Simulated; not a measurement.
A relaxation computed with an electronic-structure code, from input to last step.

```yaml
crystal:
  lattice:
    - [3.2372069266, 0.0, 0.0240764252]
    - [0.0, 4.3890669796, 0.0]
    - [-2.6840072226, 0.0, 4.3921037497]
  atoms:
    - { symbol: Cu, position: [0.0, 0.0, 0.0], spin: 0.85 }
    - { symbol: Cu, position: [0.0, 0.5, 0.5], spin: 0.85 }
    - { symbol: F, position: [0.2496036461, 0.3341125948, 0.2643822348], spin: 0.11 }
    - { symbol: F, position: [0.7503963539, 0.8341125948, 0.2356177652], spin: 0.11 }
    - { symbol: F, position: [0.7503963539, 0.6658874052, 0.7356177652], spin: 0.11 }
    - { symbol: F, position: [0.2496036461, 0.1658874052, 0.7643822348], spin: 0.11 }
basis:
  ecutwfc: 420
kpoints:
  mp_grid: { grid: [10, 6, 6] }
hamiltonian:
  xc: pbe
  dispersion: d3bj
  hubbard: { sites: [{ species: Cu, l: d, u_eff: 4.0 }] }
scf:
  occupations: { method: gaussian, width: 0.02 }
output:
  forces: true
  stress: true
  eigenvalues: true
  populations: true
magnetization:
  spin_polarized: true
relax:
  adjacent_minimum: "off"
  f_tol: 0.01
  max_steps: 30
  cell: { stress_tol: 0.1, fix: [volume] }
```

```bash
dft run input.yaml --threads 2 --pin off --max-ram 5120MiB --backend cpu --events-out ev --progress --plain --runs-dir out
```

All numbers below come from DFT PBE+U+D3(BJ), scalar-relativistic, plane waves, PAW.

The volume is held at 0.88 times that of the relaxed cell.

Of 8 frames 7 are shown, positions in Å and forces in eV/Å; the SCF threshold varies from step to step. Steps run on the plane waves of an earlier cell, with a Pulay correction in the pressure. The basis is chosen afresh for the last frame, the zero of the energies, and at times for earlier ones too; energy and pressure step there, also at an unchanged geometry.

```xyz
6
Lattice="3.2372 0.0000 0.0241 0.0000 4.3891 0.0000 -2.6840 0.0000 4.3921" Properties=species:S:1:pos:R:3:forces:R:3 pbc="T T T" step=1 free_energy_over_end_meV_per_atom=1.76 pressure_GPa=13.69
Cu    0.0000    0.0000    0.0000    0.0000    0.0000    0.0000
Cu   -1.3420    2.1945    2.1961    0.0000    0.0000    0.0000
F     0.0984    1.4664    1.1672    0.1118    0.0788   -0.0128
F     1.7968    3.6610    1.0529   -0.1118    0.0788    0.0128
F     0.4548    2.9226    3.2490   -0.1118   -0.0788    0.0128
F    -1.2436    0.7281    3.3633    0.1118   -0.0788   -0.0128
6
Lattice="3.2407 0.0000 0.0225 0.0000 4.3903 0.0000 -2.6890 0.0000 4.3874" Properties=species:S:1:pos:R:3:forces:R:3 pbc="T T T" step=2 free_energy_over_end_meV_per_atom=1.03 pressure_GPa=13.31
Cu    0.0000    0.0000    0.0000    0.0000    0.0000    0.0000
Cu   -1.3445    2.1951    2.1937    0.0000    0.0000    0.0000
F     0.1009    1.4760    1.1592    0.0831    0.0562   -0.0159
F     1.7953    3.6711    1.0570   -0.0831    0.0562    0.0159
F     0.4507    2.9143    3.2507   -0.0831   -0.0562    0.0159
F    -1.2436    0.7191    3.3529    0.0831   -0.0562   -0.0159
6
Lattice="3.2402 0.0000 0.0229 0.0000 4.3902 0.0000 -2.6881 0.0000 4.3878" Properties=species:S:1:pos:R:3:forces:R:3 pbc="T T T" step=3 free_energy_over_end_meV_per_atom=0.14 pressure_GPa=12.03
Cu    0.0000    0.0000    0.0000    0.0000    0.0000    0.0000
Cu   -1.3440    2.1951    2.1939    0.0000    0.0000    0.0000
F     0.1123    1.5068    1.1315   -0.0032   -0.0056    0.0154
F     1.7839    3.7019    1.0853    0.0032   -0.0056   -0.0154
F     0.4399    2.8834    3.2792    0.0032    0.0056   -0.0154
F    -1.2318    0.6883    3.3254   -0.0032    0.0056    0.0154
6
Lattice="3.2354 0.0000 0.0247 0.0000 4.3830 0.0000 -2.6817 0.0000 4.4001" Properties=species:S:1:pos:R:3:forces:R:3 pbc="T T T" step=4 free_energy_over_end_meV_per_atom=0.06 pressure_GPa=12.20
Cu    0.0000    0.0000    0.0000    0.0000    0.0000    0.0000
Cu   -1.3408    2.1915    2.2001    0.0000    0.0000    0.0000
F     0.1145    1.4985    1.1425   -0.0034   -0.0015   -0.0085
F     1.7800    3.6900    1.0823    0.0034   -0.0015    0.0085
F     0.4392    2.8845    3.2824    0.0034    0.0015    0.0085
F    -1.2263    0.6930    3.3425   -0.0034    0.0015   -0.0085
6
Lattice="3.2362 0.0000 0.0271 0.0000 4.3795 0.0000 -2.6791 0.0000 4.4007" Properties=species:S:1:pos:R:3:forces:R:3 pbc="T T T" step=5 free_energy_over_end_meV_per_atom=0.05 pressure_GPa=12.18
Cu    0.0000    0.0000    0.0000    0.0000    0.0000    0.0000
Cu   -1.3395    2.1897    2.2003    0.0000    0.0000    0.0000
F     0.1158    1.4990    1.1412   -0.0016    0.0022   -0.0003
F     1.7808    3.6888    1.0863    0.0016    0.0022    0.0003
F     0.4413    2.8804    3.2866    0.0016   -0.0022    0.0003
F    -1.2237    0.6907    3.3415   -0.0016   -0.0022   -0.0003
6
Lattice="3.2362 0.0000 0.0271 0.0000 4.3795 0.0000 -2.6791 0.0000 4.4007" Properties=species:S:1:pos:R:3:forces:R:3 pbc="T T T" step=6 free_energy_over_end_meV_per_atom=0.04 pressure_GPa=12.19
Cu    0.0000    0.0000    0.0000    0.0000    0.0000    0.0000
Cu   -1.3395    2.1897    2.2003    0.0000    0.0000    0.0000
F     0.1158    1.4990    1.1412   -0.0016    0.0022   -0.0004
F     1.7808    3.6888    1.0863    0.0016    0.0022    0.0004
F     0.4413    2.8804    3.2866    0.0016   -0.0022    0.0004
F    -1.2237    0.6907    3.3415   -0.0016   -0.0022   -0.0004
6
Lattice="3.2365 0.0000 0.0327 0.0000 4.3698 0.0000 -2.6718 0.0000 4.4056" Properties=species:S:1:pos:R:3:forces:R:3 pbc="T T T" step=8 free_energy_over_end_meV_per_atom=0.00 pressure_GPa=12.14
Cu    0.0000    0.0000    0.0000    0.0000    0.0000    0.0000
Cu   -1.3359    2.1849    2.2028    0.0000    0.0000    0.0000
F     0.1195    1.4990    1.1418   -0.0006    0.0025    0.0035
F     1.7811    3.6838    1.0937    0.0006    0.0025   -0.0035
F     0.4452    2.8708    3.2965    0.0006   -0.0025   -0.0035
F    -1.2164    0.6859    3.3446   -0.0006   -0.0025    0.0035
```

Time: 3.1 min on 2 threads of Arm Neoverse V1, on a shared host, peak memory 0.86 GiB.

The state reached may not be the lowest one.